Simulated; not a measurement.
Crystal: MnO2.

```
CELL_PARAMETERS angstrom
2.85658 0.00000 0.00000
-1.42829 2.47387 0.00000
0.00000 0.00000 4.60137
ATOMIC_POSITIONS crystal
Mn 0.00000 0.00000 0.50000
O 0.33333 0.66667 0.70629
O 0.66667 0.33333 0.29371
```

Measurements of this composition are mostly on another form, of space group No. 136.

Base run:

```yaml
Program: an electronic-structure code
Functional: LDA
Potentials_or_basis: all-electron LAPW, scalar-relativistic
Cutoff: 417 eV
Density_cutoff: 1669 eV
Basis_error_allowed: 0.002 eV/atom
k_mesh: 11 × 11 × 6
Occupations: fermi-dirac, width 0.05 eV
Spin: collinear spin, ferromagnetic start
Starting_moments: "[4.0, 0.0, 0.0] μB"
```

Its results: band gap on the k mesh 0.45 eV, indirect (least direct gap 0.49 eV); pressure -8.6 GPa; net moment 3.00 μB per cell; site moments Mn +2.70; O +0.06 μB; largest force 0.531 eV/Å.

Question: The run is repeated on the same cell with these changes: functional from LDA to r2SCAN. What comes out?

Answer: Band gap on the k mesh 1.96 eV, indirect (least direct gap 2.05 eV); pressure -0.9 GPa; net moment 3.00 μB per cell; site moments Mn +2.81; O +0.02 μB; largest force 0.089 eV/Å.

r2SCAN gives the wider gap, since meta-GGAs in the generalised Kohn-Sham scheme recover part of the derivative discontinuity.

Caveats: a cell with one magnetic atom can't hold antiferromagnetic order, which such compounds often take.

Not every run made on this cell is shown here.

Wall-clock times with 3 atoms in the input: LDA band structure, 1.7 min; r2SCAN band structure, 2 min. They ran on 4 threads of Intel Xeon at 2.5 GHz (Skylake/Cascade Lake). Launch command: `dft run input.yaml --threads 4 --pin off --max-ram 12288MiB --backend cpu --events-out ev --progress --plain --runs-dir out`. The times give a sense of scale, and aren't a controlled comparison. The hosts were shared with other jobs. The program was a development build.
